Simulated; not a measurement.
# CaTiS2: convergence with k mesh

Input of the first run (k mesh 3 × 3 × 2); the others differ in this setting and in those tied to it:

input.yaml

```yaml
crystal:
  lattice:
    - [3.6451379062, 0.0, 0.0]
    - [-1.8225689531, 3.1567820271, 0.0]
    - [0.0, 0.0, 6.541502]
  atoms:
    - { symbol: Ti, position: [-0.006882, 0.001306, 0.001486] }
    - { symbol: Ca, position: [-0.000299, 0.00087, 0.504534] }
    - { symbol: S, position: [0.678716, 0.33838, 0.224379] }
    - { symbol: S, position: [0.342863, 0.669541, 0.783609] }
hamiltonian:
  xc: pbe
  pseudopotentials: { kind: paw, level: accurate }
kpoints:
  mp_grid: { grid: [3, 3, 2] }
scf:
  occupations: { method: methfessel_paxton, width: 0.05 }
output:
  forces: true
  stress: true
  eigenvalues: true
```

Potentials or basis: built-in PAW earlier set.

Launch:

```console
$ dft run input.yaml --threads 2 --pin off --max-ram 5632MiB --backend cpu --events-out ev --progress --plain --runs-dir out
```

The cell isn't the ideal one: atoms moved at random, drawn with an rms of 0.05 Å.

The cell comes from a database or a generator and needn't be the stable form of this composition.

Hardware: 2 threads of Arm Neoverse V1, with other jobs on the host.

**Question.** The values tried are 3 × 3 × 2, 4 × 4 × 2, 5 × 5 × 3, 6 × 6 × 3, 8 × 8 × 4, 10 × 10 × 5, 12 × 12 × 6, 14 × 14 × 7, loosest first. From which on does the pressure stay within 0.1 GPa of the tightest run that finished?

**Answer.** From 4 × 4 × 2 on.

| k mesh | energy less the tightest run, at zero smearing (meV/atom) | pressure (GPa) | largest force (eV/Å) | SCF cycles | CPU time (s) | peak memory (GiB) |
| --- | --- | --- | --- | --- | --- | --- |
| 3 × 3 × 2 | -26.28 | 0.01 | 0.649 | 10 | 6.8 | 0.41 |
| 4 × 4 × 2 | 7.83 | 0.29 | 0.508 | 11 | 11 | 0.44 |
| 5 × 5 × 3 | 6.10 | 0.29 | 0.442 | 10 | 23 | 0.51 |
| 6 × 6 × 3 | -3.53 | 0.15 | 0.477 | 10 | 32 | 0.56 |
| 8 × 8 × 4 | 2.13 | 0.24 | 0.424 | 11 | 77 | 0.82 |
| 10 × 10 × 5 | -0.58 | 0.21 | 0.428 | 11 | 150 | 1.2 |
| 12 × 12 × 6 | 0.93 | 0.24 | 0.445 | 11 | 250 | 1.8 |
| 14 × 14 × 7 | 0.00 | 0.22 | 0.431 | 11 | 400 | 2.7 |

Against the tightest run, the energy stays within 1 meV/atom from 10 × 10 × 5 on. Not settled before the last step: the largest force (to 0.005 eV/Å). Meshes of other sizes hit other points, so gaps and Fermi surfaces needn't settle smoothly. The tightest run that finished is the yardstick and may itself not be fully converged.
